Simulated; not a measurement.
Crystal: AlRh.

```xyz
2
Lattice="2.9773 0.0000 0.0000 0.0000 2.9773 0.0000 0.0000 0.0000 2.9773" Properties=species:S:1:pos:R:3 pbc="T T T"
Rh    1.5615    1.5565    1.5215
Al   -0.0215    0.0190    0.0046
```

The cell comes from a database or a generator and needn't be the stable form of this composition.

The cell isn't the ideal one: atoms moved at random, drawn with an rms of 0.05 Å.

Below is the output of the program for this cell. Logs are shortened: lines on timing, memory, paths and dates and some standing lists are left out, and cuts for length are marked.

```text
Warning: RAYON_NUM_THREADS=1 ignored (pool sized by the plan → 1); use --threads N
Rh: projections on atomic orbitals take those of the free atom 1s2 2s2 2p6 3s2 3p6 3d10 4s2 4p6 4d8 5s1, of charge +0.00 (hamiltonian.pseudopotentials.projection_atoms)
Al: projections on atomic orbitals take those of the free atom 1s2 2s2 2p6 3s2 3p1, of charge +0.00 (hamiltonian.pseudopotentials.projection_atoms)
LAPW: plane waves up to 8.420 Å⁻¹, error target 1.0e-3 eV per atom; small_component_spin mean_spin; Al in spheres of 1.121 Å, 11 of its electrons in bands, Dirac shells []; Rh in spheres of 1.359 Å, 27 of its electrons in bands, Dirac shells [] (how accurate: hamiltonian.pseudopotentials.lapw.basis_error, Limitations)
Engine: dft, aarch64-unknown-linux-gnu
Pseudopotentials: kind: all_electron
Pseudopotential: Rh, LAPW, valence charge 27, lapw/all_electron/scalar/gaussian/Rh, Koelling and Harmon's equation, gaussian nucleus
Pseudopotential: Al, LAPW, valence charge 11, lapw/all_electron/scalar/gaussian/Al, Koelling and Harmon's equation, gaussian nucleus
Functional definition: PBEsol
  exchange = pbesol_x
  correlation = pbesol_c
Crystal: 2 atoms, lattice volume = 26.392 Å³
Basis set: ecut = 270.14284644481245 eV, 251 PW (Γ), exchange–correlation at level 2
Bands: 23, of which v1, the nominal top of the filled ones, is band 19 counted from 1 (18 counted from 0)
Symmetry: 1 space group operations
Space group: P1 (ITA 1), of the structure as read, at distance tolerance 3.0e-5 Å
k-points: 365 of 729 (time reversal used)
Non-local potential: Rh, projectors of the file, none
Non-local potential: Al, projectors of the file, none
Initial density: superposition of atomic densities (chi_scale 0.1, normalization cell, long waves kept (reshape's long-wave potential 0.00 eV rms))
Initial wavefunctions: plane waves of lowest kinetic energy (no species holds an atomic orbital)
Functional: x = pbesol(κ = 0.804, μ = 0.12345679012345678), c = pbesol(β = 0.046)
iter 1 solved again at ethr=7.41e-4 eV; its pass at ethr=1.00e-1 eV (dr2=2.82e-1 eV) is discarded
SCF iter   1: F=—  HF=-136720.454524 eV  |F-HF|=—  |Δ(HF+E_count)|=         —  Δρ=3.83e-2  dr2=2.83e-1  ethr=7.41e-4  ⟨swp⟩=2.5  Hψ=55309  notcnv=0
preconditioner: auto → none  [metal: Δε(μ)=0.087 eV  Ē_g=9.179 eV  σ=0.050 eV  W_gap=0.40  n_scr=6 (ndim 8)  ℏωp=25.0 eV  f_vac=0.000  D(μ)=0.57/eV (n_scr^D=0)  sad-step TF]
SCF iter   2: F=—  HF=-136720.278395 eV  |F-HF|=—  |Δ(HF+E_count)|=   1.76e-1  Δρ=3.04e-2  dr2=4.05e-1  ethr=7.41e-4  ⟨swp⟩=3.0  Hψ=26672  notcnv=0  defer=1
iter 3 solved again at ethr=5.53e-5 eV; its pass at ethr=7.41e-4 eV (dr2=2.10e-2 eV) is discarded
SCF iter   3: F=—  HF=-136719.904446 eV  |F-HF|=—  |Δ(HF+E_count)|=   3.74e-1  Δρ=1.02e-2  dr2=2.09e-2  ethr=5.53e-5  ⟨swp⟩=2.0  Hψ=40687  notcnv=0  defer=1
SCF iter   4: F=—  HF=-136719.890714 eV  |F-HF|=—  |Δ(HF+E_count)|=         —  Δρ=1.18e-3  dr2=3.15e-4  ethr=5.51e-5  ⟨swp⟩=2.0  Hψ=24716  notcnv=0
the basis was enlarged: its passes take 319.0 KiB over the memory plan, 1 of 1 planned eigensolver slots
SCF iter   5: F=—  HF=-136719.890578 eV  |F-HF|=—  |Δ(HF+E_count)|=   1.36e-4  Δρ=2.80e-4  dr2=1.58e-5  ethr=8.30e-7  ⟨swp⟩=2.3  Hψ=24017  notcnv=0
SCF iter   6: F=—  HF=-136719.890572 eV  |F-HF|=—  |Δ(HF+E_count)|=   5.40e-6  Δρ=4.70e-5  dr2=4.65e-7  ethr=4.16e-8  ⟨swp⟩=2.0  Hψ=23826  notcnv=0
SCF iter   7: F=—  HF=-136719.890572 eV  |F-HF|=—  |Δ(HF+E_count)|=   2.06e-8  Δρ=9.60e-6  dr2=1.71e-8  ethr=1.22e-9  ⟨swp⟩=2.2  Hψ=23910  notcnv=0
SCF iter   8: F=-136719.890572 eV  HF=-136719.890572 eV  |F-HF|=5.82e-11  |Δ(HF+E_count)|=   1.14e-8  Δρ=1.13e-6  dr2=1.38e-10  ethr=4.49e-11  ⟨swp⟩=2.3  Hψ=24007  notcnv=0
SCF 1 converged in 8 iterations: F = -136719.890572 eV  dr2 = 1.38e-10
SCF converged after 8 iterations
Free energy (F): -136719.890572 eV
Harris-Foulkes:  -136719.890572 eV  (|F-HF|=5.82e-11)
Internal energy: -136719.888219 eV  (E = F + TS)
E sigma→0 (E₀):  -136719.889396 eV
Entropy (-TS):   -0.002353 eV (-1.177 meV/atom)
Fermi energy:    19.226805 eV
--- Per-component energies (eV) ---
  E_band       = -3315.883006
  E_kinetic    = 142150.223493
  E_xc         = -4212.353103
  E_electrostatic = -274657.758609  (all electrons and nuclei)
  E_smearing   = -0.002353  (= −TS)
  E_closure    = 0.000000  (closes the sum)
  E_atoms      = -136705.516908  (free atoms, spherical and without spin; not in F)
  Σ components = -136719.890572   (vs F -136719.890572, Δ=0.00e0)
  Basis errors (estimates in eV, not in F): energy 3.1e-4 per atom: plane waves 2.6e-4 (1.4e-4 summed), levels above the bands 1.9e-63, relativity 1.5e-8, radial functions 4.2e-5, core shells 2.3e-7; eigenvalues (radial functions only) 1.2e-6; not estimated: angular momenta, meshes, grids; target (lapw.basis_error) 1.0e-3; muffin-tin radii Al 1.121 Å, Rh 1.359 Å
--- Forces (eV/Å), atoms counted from 1 ---
  atom   1  Rh    -0.60885156    -0.32205244    -0.18690577
  atom   2  Al     0.60885582     0.32205567     0.18690780
  max |Σ_I F_I| component: 4.26e-6 eV/Å
--- Stress (GPa, compression-positive) ---
       -0.525687       0.725965       0.421426
        0.725965      -0.239545       0.223221
        0.421426       0.223221      -0.165939
  P = ⅓ Tr σ = -0.3104 GPa (-3.104 kbar)
--- Band table (eV; the first three rows and the last of 365) ---
  k-point 0: bands = ["-277.6457", "-277.6442", "-277.6105", "-277.6089", "-277.6087", "-83.5854", "-59.4847", "-45.2644", "-45.2626", "-45.2625", "-27.3750", "-27.3721", "-27.3664", "8.4425", "14.2848", "14.2931", "17.5617", "17.5867", "17.5898", "24.3330", "24.3386", "24.3648", "28.9042"]
  k-point 1: bands = ["-277.6457", "-277.6442", "-277.6105", "-277.6089", "-277.6087", "-83.5854", "-59.4835", "-45.2644", "-45.2633", "-45.2625", "-27.3913", "-27.3721", "-27.3651", "8.6759", "14.3601", "14.3671", "17.3377", "17.3627", "17.6095", "23.1551", "24.7534", "24.8004", "28.5070"]
  k-point 2: bands = ["-277.6457", "-277.6442", "-277.6105", "-277.6089", "-277.6087", "-83.5852", "-59.4804", "-45.2657", "-45.2639", "-45.2623", "-27.4359", "-27.3686", "-27.3616", "9.3530", "14.4514", "14.5564", "16.8431", "16.8648", "17.6690", "21.3024", "25.8309", "25.8663", "27.5787"]
  k-point 364: bands = ["-277.6457", "-277.6442", "-277.6105", "-277.6089", "-277.6087", "-83.5848", "-59.4723", "-45.2708", "-45.2631", "-45.2626", "-27.5094", "-27.3778", "-27.3753", "11.9875", "13.2699", "15.1667", "15.7307", "16.6104", "17.3732", "19.6626", "25.9274", "27.4643", "28.6430"]
--- Löwdin populations: 2 sites ---
  site symbol       q [e]
     0     Rh     44.8933
     1     Al     12.9935
  spilling = 0.001953 (of n_electrons = 58.000000)
```

Task: What input gives this log?

Result: Single point with PBEsol, no spin polarisation. The files as run (others can give the same):

input.yaml
```yaml
crystal:
  lattice:
    - [2.97732247, 0.0, 0.0]
    - [0.0, 2.97732247, 0.0]
    - [0.0, 0.0, 2.97732247]
  atoms:
    - { symbol: Rh, position: [0.524449, 0.522781, 0.511015] }
    - { symbol: Al, position: [-0.007224, 0.006391, 0.001555] }
kpoints:
  mp_grid: { grid: [9, 9, 9] }
scf:
  occupations: { method: fermi_dirac, width: 0.05 }
hamiltonian:
  xc: pbesol
  pseudopotentials: { kind: all_electron, lapw: { basis_error: 0.001 } }
output:
  forces: true
  stress: true
  eigenvalues: true
  populations: true
```

Potentials or basis: all-electron LAPW, scalar-relativistic.
The run is started by
```console
$ dft run input.yaml --threads 1 --pin off --max-ram 3072MiB --backend cpu --events-out ev --progress --plain --runs-dir out
```

Timing: the PBEsol single point behind this (2 atoms in its input) took 83 s on one thread of Arm Neoverse V2, with a peak memory of 0.71 GiB. The host was shared, and the program was a development build.
